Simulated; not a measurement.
Clean, relaxed (100) surface of AlRu, space group Pm-3m (No. 221) (top face towards +c; atoms held fixed, by place in the list: 1, 2, 3):

```xyz
6
Lattice="2.9764 0.0000 0.0000 0.0000 2.9764 0.0000 0.0000 0.0000 24.4410" Properties=species:S:1:pos:R:3 pbc="T T T"
Ru    1.4882    1.4882    8.5000
Al    0.0000    0.0000    9.9882
Ru    1.4882    1.4882   11.4764
Al    0.0000    0.0000   12.9446
Ru    1.4882    1.4882   14.4765
Al    0.0000    0.0000   15.7321
```

These are results of DFT PBEsol, scalar-relativistic, plane waves, PAW, not measurements. Plane waves to 420 eV, a k mesh through Γ of 10×10×1 on the computed 6-atom cell and Gaussian smearing (0.10 eV); no spin polarisation. The cell repeats along c with a dipole correction in the vacuum.

F (atom) is put at the bridge (Al-Al) at (0.00, 0.50) site, one adsorbate per 8.9 Å², and relaxed. The adsorption energy is E(slab + adsorbate) − E(slab) − E(free adsorbate, spin-polarised where open-shell). Heights count from the highest slab atom after relaxation. Bonded neighbours lie within 1.25 times the sum of covalent radii (1.35 for H) and, on that scale, within 12 % of the closest. With the adsorbate the cell is lengthened along c to keep the vacuum.

(1) How strongly does it bind, and where does its anchoring atom end?

(2) How high does its anchoring atom sit over the highest slab atom, and what is the shortest contact with the surface?

(3) The clean face has a work function of 3.22 eV. How does the adsorbate change it?

Each end is the local minimum or symmetric point that its start leads to. The slab is only 7.4 Å thick, so the energies aren't converged with thickness.

Spin polarisation was left out, and a magnetic state may lie lower.

Results:

(1) -5.55 eV; at (0.00, 0.50), 2 bonded neighbours (Al).

(2) 1.22 Å; F–Al 1.92 Å.

(3) By +2.26 eV.

Wall-clock times, where recorded: PBEsol cell relaxation (2 atoms), 27 s on one thread; PBEsol single point, 2.4 min on 4 threads; PBEsol relaxation (4 runs, 6 to 7 atoms), 1.9 to 3.7 min each on one thread. They ran on Arm Neoverse V1 or Intel Xeon at 2.5 GHz (Skylake/Cascade Lake), where recorded. Launch command of the longest: `dft run input.yaml --threads 1 --pin off --max-ram 2560MiB --backend cpu --events-out ev --progress --plain --runs-dir out`. Each time covers all that its run computed. Some hosts were shared, and the program was a development build.
